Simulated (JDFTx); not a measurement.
KI: equation of state with RPBE

The system is KI.

```xyz
2
Lattice="0.0000 3.5328 3.5328 3.5328 0.0000 3.5328 3.5328 3.5328 0.0000" Properties=species:S:1:pos:R:3 pbc="T T T"
I     3.5328    3.5328    3.5328
K     0.0000    0.0000    0.0000
```

```
Program                                 : JDFTx 1.7.0 (patched build)
Task                                    : equation of state
Functional                              : RPBE
Potentials or basis                     : PseudoDojo-SR-PBE-0.5-standard
Cutoff                                  : 1007 eV
Density cutoff                          : 8055 eV
k mesh                                  : 7 × 7 × 7
Occupations                             : fermi-dirac, width 0.05 eV
Spin                                    : no spin polarisation
Bands                                   : 14
Density cutoff over wavefunction cutoff : 8
Max SCF steps                           : 100
SCF threshold on the energy             : 1e-09 Ha
Solver of the electrons                 : scf
```

| Property | Result |
| --- | --- |
| Equilibrium volume | 51.06 Å³/atom (rough: see the caveat) |
| Bulk modulus | 8.3 GPa (rough) |

Energy against volume, from the lowest point:
```csv
volume (Å³/atom),energy (meV/atom)
41.445,57.46
42.327,43.30
43.209,31.22
44.091,21.02
44.973,12.53
45.854,5.57
46.736,0.00
```

Caveat: the minimum lies near or beyond the end of the volumes run; the potentials were made for another functional, which shifts forces and pressure. The run has no spin-orbit coupling, so splittings on I are missing.
